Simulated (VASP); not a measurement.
# PbI2 (P6_3mc) in VASP: band structure with PBEsol

Aim: the band structure of PbI2 with PBEsol.

Everything below comes from runs of VASP 6.6.1. Logs are shortened: lines on timing, memory, paths and dates and some standing lists are left out, and cuts for length are marked.

**1. Starting point**

The structure is hexagonal, space group P6_3mc (No. 186). Conventional cell: a = 4.557 Å, b = 4.557 Å, c = 13.958 Å, α = 90.00°, β = 90.00°, γ = 120.00°. Pb (site symmetry 3m) has 6 I at 3.22 Å as nearest neighbours. Around I (site symmetry 3m) lie 3 Pb at 3.22 Å. Around I (site symmetry 3m) lie 3 Pb at 3.22 Å.

**2. Band structure, PBEsol**

Input file POSCAR:

```
PbI2
1.0
    4.5570000000      0.0000000000      0.0000000000
   -2.2785000000      3.9464777600      0.0000000000
    0.0000000000      0.0000000000     13.9580000000
Pb I
2 4
Direct
    0.3333333300      0.6666666700      0.0000000000
    0.6666666700      0.3333333300      0.5000000000
    0.3333333300      0.6666666700      0.3670000000
    0.6666666700      0.3333333300      0.8670000000
    0.0000000000      0.0000000000      0.6330000000
    0.0000000000      0.0000000000      0.1330000000
```

Input file INCAR.step1:

```
  ALGO = Fast
  EDIFF = 1E-7
  ENCUT = 520
  GGA = PS
  ISIF = 2
  ISMEAR = 0
  LASPH = T
  LCHARG = T
  LREAL = F
  LWAVE = F
  NELM = 80
  PREC = Accurate
  SIGMA = 0.02
```

Input file KPOINTS.step1:

```
k-points
0
Gamma
  9 9 2
```

Input file INCAR.step2:

```
  ALGO = Fast
  EDIFF = 1E-7
  ENCUT = 520
  GGA = PS
  ICHARG = 11
  ISIF = 2
  ISMEAR = 0
  LASPH = T
  LCHARG = F
  LREAL = F
  LWAVE = F
  NELM = 80
  PREC = Accurate
  SIGMA = 0.05
```

Input file KPOINTS.step2:

```
path GMKGALHA,LM,KH
20
line-mode
reciprocal
 0.0000000000  0.0000000000  0.0000000000  G
 0.5000000000  0.0000000000  0.0000000000  M

 0.5000000000  0.0000000000  0.0000000000  M
 0.3333333333  0.3333333333  0.0000000000  K

 0.3333333333  0.3333333333  0.0000000000  K
 0.0000000000  0.0000000000  0.0000000000  G

 0.0000000000  0.0000000000  0.0000000000  G
 0.0000000000  0.0000000000  0.5000000000  A

 0.0000000000  0.0000000000  0.5000000000  A
 0.5000000000  0.0000000000  0.5000000000  L

 0.5000000000  0.0000000000  0.5000000000  L
 0.3333333333  0.3333333333  0.5000000000  H

 0.3333333333  0.3333333333  0.5000000000  H
 0.0000000000  0.0000000000  0.5000000000  A

 0.5000000000  0.0000000000  0.5000000000  L
 0.5000000000  0.0000000000  0.0000000000  M

 0.3333333333  0.3333333333  0.0000000000  K
 0.3333333333  0.3333333333  0.5000000000  H
```

Potentials or basis: VASP PAW PBE potentials, release 64 (Pb_d, I).

Started as:

```sh
> cat potpaw_PBE.64/Pb_d/POTCAR potpaw_PBE.64/I/POTCAR > POTCAR
> cp INCAR.step1 INCAR
> cp KPOINTS.step1 KPOINTS
> mpirun -np 1 vasp_std > vasp.out
> cp INCAR.step2 INCAR
> cp KPOINTS.step2 KPOINTS
> mpirun -np 1 vasp_std > vasp.out
```

OUTCAR:

```text
EDIFF = 1E-7
   ENCUT = 520
   GGA = PS
   ICHARG = 11
   ISIF = 2
   ISMEAR = 0
   LASPH = T
   LREAL = F
   NELM = 80
   PREC = Accurate

 ion  position               nearest neighbor table
   1  0.333  0.667  0.000-   4 3.22   6 3.22   4 3.22   6 3.22   6 3.22   4 3.22
   2  0.667  0.333  0.500-   3 3.22   5 3.22   3 3.22   5 3.22   5 3.22   3 3.22
   3  0.333  0.667  0.367-   2 3.22   2 3.22   2 3.22
   4  0.667  0.333  0.867-   1 3.22   1 3.22   1 3.22
   5  0.000  0.000  0.633-   2 3.22   2 3.22   2 3.22
   6  0.000  0.000  0.133-   1 3.22   1 3.22   1 3.22

  LATTYP: Found a hexagonal cell.
 ALAT       =     4.5570000000
 C/A-ratio  =     3.0629800307

  Lattice vectors:

 A1 = (   4.5570000000,   0.0000000000,   0.0000000000)
 A2 = (  -2.2785000000,   3.9464777600,   0.0000000000)
 A3 = (   0.0000000000,   0.0000000000,  13.9580000000)

Analysis of symmetry for initial positions (statically):
=====================================================================
 Subroutine PRICEL returns:
 Original cell was already a primitive cell.

 Routine SETGRP: Setting up the symmetry group for a
 hexagonal supercell.

 Subroutine GETGRP returns: Found 12 space group operations
 (whereof  6 operations were pure point group operations)
 out of a pool of 24 trial point group operations.

The static configuration has the point symmetry C_3v.
 The point group associated with its full space group is C_6v.

Analysis of symmetry for dynamics (positions and initial velocities):
=====================================================================
 Subroutine PRICEL returns:
 Original cell was already a primitive cell.

 Routine SETGRP: Setting up the symmetry group for a
 hexagonal supercell.

 Subroutine GETGRP returns: Found 12 space group operations
 (whereof  6 operations were pure point group operations)
 out of a pool of 24 trial point group operations.

The dynamic configuration has the point symmetry C_3v.
 The point group associated with its full space group is C_6v.

 Subroutine INISYM returns: Found 12 space group operations
 (whereof  6 operations are pure point group operations),
 and found     1 'primitive' translations

----------------------------------------------------------------------------------------

                                     Primitive cell

  volume of cell :     251.0221

[... 91 lines left out ...]
   EDIFFG = 0.1E-05   stopping-criterion for IOM
   NSW    =      0    number of steps for IOM
   IBRION =     -1    ionic relax: 0-MD 1-quasi-New 2-CG
   NFREE  =      0    steps in history (QN), initial steepest desc. (CG)
   ISIF   =      2    stress and relaxation
   ISYM   =      2    0-nonsym 1-usesym 2-fastsym
   POTIM  = 0.5000    time-step for ionic-motion
   TEBEG  =    0.0;   TEEND  =   0.0 temperature during run
   PSTRESS=    0.0 pullay stress
   NELECT =      56.0000    total number of electrons
   NUPDOWN=      -1.0000    fix difference up-down
   EMIN   =  10.00;   EMAX   =-10.00  energy-range for DOS
   EFERMI =   0.00;   METHOD = LEGACY
   ISMEAR =     0;   SIGMA  =   0.05  broadening in eV -4-tet -1-fermi 0-gaus
   EFERMI_NEDOS =   21; number of points for ismear=-14 and -15
   IALGO  =     68    algorithm
   IMIX   =      4    mixing-type and parameters
     AMIX     =   0.40;   BMIX     =  1.00
     AMIX_MAG =   1.60;   BMIX_MAG =  1.00
  volume/ion in A,a.u.               =      41.84       282.33
  Fermi-wavevector in a.u.,A,eV,Ry     =   0.992888  1.876286 13.412982  0.985826
  Thomas-Fermi vector in A             =   2.124731
   LORBIT       =      0    0 simple, 1 ext, 2 COOP (PROOUT), +10 PAW based schemes
   GGA     = PS    functional components
   LHFCALC =     F    Hartree Fock is set to
   AEXX    =    0.0000 exact exchange contribution
   IVDW    =     0    specifies the selected vdW correction
   LEPSILON=     F    determine dielectric tensor
   LRPA    =     F    only Hartree local field effects (RPA)
 non-spin polarized calculation
 RMM-DIIS sequential band-by-band and
 Gauss-broadening in eV      SIGMA  =   0.05
  energy-cutoff  :      520.00
  volume of cell :      251.02
 maximum number of plane-waves:      6868
 NGX is ok and might be reduce to    36

 number of electron      55.9999999 magnetization

 Free energy of the ion-electron system (eV)
  ---------------------------------------------------
  ext. energy  EPLUGINS =         0.00000000
  ---------------------------------------------------
  free energy    TOTEN  =       -17.82478487 eV

  energy without entropy =      -17.82478487  energy(sigma->0) =      -17.82478487

 E-fermi :   2.8079     XC(G=0):  -8.3119

 val. band max:        2.5719369813   @ k =   0.0000   0.0000   0.0000
 cond. band min:       4.6821112102   @ k =   0.0000   0.0000   0.0000
 fundamental gap:      2.1101742289
 Fermi energy:         2.8078905650

 k-point     1 :       0.0000    0.0000    0.0000
  band No.  band energies     occupation
      1     -13.4992      2.00000
      2     -13.4992      2.00000
      3     -13.4992      2.00000
      4     -13.4992      2.00000
      5     -13.4806      2.00000
      6     -13.4805      2.00000
[... 853 lines left out ...]
     32       6.5430      0.00000
     33       6.5923      0.00000

 [... further k-points ...]

------------------------ aborting loop because EDIFF is reached ----------------------------------------

  FORCE on cell =-STRESS in cart. coord.  units (eV):
  Direction    XX          YY          ZZ          XY          YZ          ZX
  --------------------------------------------------------------------------------------
  -------------------------------------------------------------------------------------
  Total        2.9380515      2.9380515      0.6318888      0.0000000      0.0000000      0.0000000
  in kB       18.7524536     18.7524536      4.0331034      0.0000000      0.0000000      0.0000000
  external PRESSURE =      13.8460035 kB  Pullay stress =       0.0000000 kB

 VOLUME and BASIS-vectors are now :
 -----------------------------------------------------------------------------
  energy-cutoff  :      520.00
  volume of cell :      251.02
      direct lattice vectors                 reciprocal lattice vectors
     4.557000000  0.000000000  0.000000000     0.219442616  0.126695253  0.000000000
    -2.278500000  3.946477760  0.000000000     0.000000000  0.253390507  0.000000000
     0.000000000  0.000000000 13.958000000     0.000000000  0.000000000  0.071643502

 POSITION                                       TOTAL-FORCE (eV/Angst)
 -----------------------------------------------------------------------------------
     -0.00000      2.63099      0.00000        -0.000000      0.000000     -0.002097
      2.27850      1.31549      6.97900         0.000000      0.000000     -0.002097
     -0.00000      2.63099      5.12259        -0.000000     -0.000000      0.001068
      2.27850      1.31549     12.10159        -0.000000      0.000000      0.001068
      0.00000      0.00000      8.83541        -0.000000      0.000000      0.001028
      0.00000      0.00000      1.85641        -0.000000      0.000000      0.001028
 -----------------------------------------------------------------------------------
    total drift:                               -0.000037      0.000022      0.001399

  FREE ENERGIE OF THE ION-ELECTRON SYSTEM (eV)
  ---------------------------------------------------
  free  energy   TOTEN  =       -17.8247848652 eV

  energy  without entropy=      -17.8247848652  energy(sigma->0) =      -17.82478487
```

Run time: 41 min. Hardware: 1 thread of Intel Xeon Platinum 8488C (Sapphire Rapids), shared host; peak memory 1.2 GiB.

Results:

* Band gap on the k mesh: 2.11 eV, direct
* Band gap along the path: 2.11 eV, direct

Levels at the corners of the path, in eV from the valence-band top:
| point | band 26 | band 27 | band 28 | band 29 | band 30 | band 31 |
| --- | --- | --- | --- | --- | --- | --- |
| Γ | -0.77 | -0.75 | 0.00 | 2.11 | 2.34 | 3.13 |
| M | -0.91 | -0.79 | -0.68 | 2.77 | 3.20 | 3.61 |
| M | -0.91 | -0.79 | -0.68 | 2.77 | 3.20 | 3.61 |
| K | -0.79 | -0.27 | -0.27 | 3.25 | 3.57 | 3.57 |
| K | -0.79 | -0.27 | -0.27 | 3.25 | 3.57 | 3.57 |
| Γ | -0.77 | -0.75 | 0.00 | 2.11 | 2.34 | 3.13 |
| Γ | -0.77 | -0.75 | 0.00 | 2.11 | 2.34 | 3.13 |
| A | -0.83 | -0.29 | -0.29 | 2.22 | 2.22 | 3.18 |
| A | -0.83 | -0.29 | -0.29 | 2.22 | 2.22 | 3.18 |
| L | -0.97 | -0.59 | -0.59 | 2.91 | 2.91 | 3.84 |
| L | -0.97 | -0.59 | -0.59 | 2.91 | 2.91 | 3.84 |
| H | -1.19 | -0.40 | -0.40 | 3.66 | 3.66 | 3.72 |
| H | -1.19 | -0.40 | -0.40 | 3.66 | 3.67 | 3.72 |
| A | -0.83 | -0.29 | -0.29 | 2.22 | 2.22 | 3.18 |
| L | -0.97 | -0.59 | -0.59 | 2.91 | 2.91 | 3.84 |
| M | -0.91 | -0.79 | -0.68 | 2.77 | 3.20 | 3.62 |
| K | -0.79 | -0.27 | -0.27 | 3.25 | 3.57 | 3.57 |
| H | -1.19 | -0.40 | -0.40 | 3.66 | 3.67 | 3.72 |

Caveat: the log is that of the step along the path at fixed density, whose energy, stress, charges and moments have no meaning; the PAW data sets were made with another functional, which shifts forces and pressure a little; spin-orbit coupling is left out, which as a rule narrows the gap of such compounds by several tenths of an eV; this functional lacks dispersion, which binds the layers, so the pressure and a relaxed spacing across them are unreliable. As with any semilocal functional, this PBEsol gap is likely too small.
